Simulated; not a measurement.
## Relaxation: TiRu

Launch command:

```bash
dft run input.yaml --threads 2 --pin off --max-ram 2560MiB --backend cpu --events-out ev --progress --plain --runs-dir out
```

The input file (plane waves):

```yaml
crystal:
  lattice:
    - [3.077934, 0.0, 0.0]
    - [0.0, 3.077934, 0.0]
    - [0.0, 0.0, 3.077934]
  atoms:
    - { symbol: Ti, position: [0.5, 0.5, 0.5] }
    - { symbol: Ru, position: [0.0, 0.0, 0.0] }
  symmetry: { tolerance: 0.0003 }
kpoints:
  mp_grid: { grid: [11, 11, 11], shift: [0, 0, 0] }
magnetization:
  spin_polarized: false
scf:
  occupations: { method: fermi_dirac }
  lower_state_search: "off"
hamiltonian:
  pseudopotentials: { kind: paw }
  xc: pbe
basis:
  ecutwfc: 420
  fft_grid_basis: typed
relax:
  max_steps: 40
  cell: { p_target: 0.0 }
output:
  forces: true
  stress: true
  eigenvalues: true
  bader: true
  populations: true
  elf: true
  write_potential: true
  volumetric_format: npy
  dos:
    e_range: [-12, 8]
    de: 0.05
    projected: { site_lists: { Ru: [Ru], Ti: [Ti] } }
  write_density: true
checkpoint:
  read: saved_state
```

Origin of the cell: a database entry, scaled a little.

The smearing width isn't typed, so it takes its default of 0.1 eV.

The saved state is a converged single point of the same cell.

Steps («new basis» is an SCF on plane waves selected anew at the same cell):

```tsv
step	ΔF (meV/atom)	max force component (eV/Å)	P (GPa)	volume (Å³)	SCF iterations	step was
1	0.0	0.000	0.77	29.16	6	accepted
2	0.0	0.000	-0.64	29.35	6	accepted
3	-0.1	0.000	0.00	29.26	6	accepted
4	-0.1	0.000	-0.01	29.26	8	new basis
```

Step 1, with forces in eV/Å:

```xyz
2
Lattice="3.078 0.000 0.000 0.000 3.078 0.000 0.000 0.000 3.078" Properties=species:S:1:pos:R:3:forces:R:3 pbc="T T T" step=1
Ti    1.539    1.539    1.539    0.000    0.000    0.000
Ru    0.000    0.000    0.000    0.000    0.000    0.000
```

Step 2, with forces in eV/Å:

```xyz
2
Lattice="3.085 0.000 0.000 0.000 3.085 0.000 0.000 0.000 3.085" Properties=species:S:1:pos:R:3:forces:R:3 pbc="T T T" step=2
Ti    1.542    1.542    1.542    0.000    0.000    0.000
Ru    0.000    0.000    0.000    0.000    0.000    0.000
```

Step 4, with forces in eV/Å:

```xyz
2
Lattice="3.082 0.000 0.000 0.000 3.082 0.000 0.000 0.000 3.082" Properties=species:S:1:pos:R:3:forces:R:3 pbc="T T T" step=4
Ti    1.541    1.541    1.541    0.000    0.000    0.000
Ru    0.000    0.000    0.000    0.000    0.000    0.000
```

```yaml
Free_energy_lowered_by: 0.1 meV/atom
Volume_change: 0.36 %
Final_pressure: -0.01 GPa
Relaxation_steps_listed: 4
```

Caveats: no moments, though an odd count or open d shells may carry them; the relaxation held the start's symmetry, so the end may be a saddle point.

It ran for 7.7 s of wall time on 2 CPU thread(s) of a shared host, from a saved density.
